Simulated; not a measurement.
CrCuSe2: the effect of functional

CrCuSe2:

```
Se Cu Cr
1.0
     1.86219    1.07513    6.54163
    -1.86219    1.07513    6.54163
     0.00000   -2.15027    6.54163
Se Cu Cr
2 1 1
Direct
  0.26100 0.26100 0.26100
  0.73900 0.73900 0.73900
  0.85600 0.85600 0.85600
  0.00000 0.00000 0.00000
```

The cell isn't the ideal one: volume scaled by 1.04.

Alike in all runs:

- Program: an electronic-structure code
- Task: single point
- Potentials or basis: built-in PAW
- k mesh: 9 × 9 × 9
- Occupations: fermi-dirac, width 0.05 eV
- Spin: collinear spin, ferromagnetic start
- Starting moments: [0.0, 0.0, 0.6, 3.0] μB

**Question.** One run gave: gap on the mesh 0.09 eV; pressure -5.5 GPa; largest force 0.82 eV/Å. Which functional did it use?
A. PBEsol
B. r2SCAN
C. LDA

**Answer.** A.

```tsv
functional	cutoff	gap on the mesh (eV)	pressure (GPa)	largest force (eV/Å)
LDA	420 eV (not typed: the program's choice for these potentials)	0.09	-8.5	0.83
PBEsol	420 eV (not typed: the program's choice for these potentials)	0.09	-5.5	0.82
r2SCAN	500 eV (not typed: the program's choice for these potentials)	0.25	-2.3	0.90
```

Caveats: odd divisions of the mesh miss points on the zone boundary, where band edges often lie, so the gap on the mesh can be too wide; only a ferromagnetic start was run, and an antiferromagnetic order may lie lower in energy; the PAW data sets come from PBE, with cores solved anew for the run's functional, which leaves a small shift of forces and pressure; the magnetic or orbital state may not be the lowest (some runs).

A k mesh can miss the band edges.

Wall-clock times with 4 atoms in the input: LDA single point, 41 s; PBEsol single point, 78 s; r2SCAN single point, 2.3 min. They ran on 2 threads of AMD EPYC 7R43 (Zen 3). Launch command: `dft run input.yaml --threads 2 --pin off --max-ram 5632MiB --backend cpu --events-out ev --progress --plain --runs-dir out`. Each time covers all that its run computed. The hosts were shared with other jobs. The program was a development build.
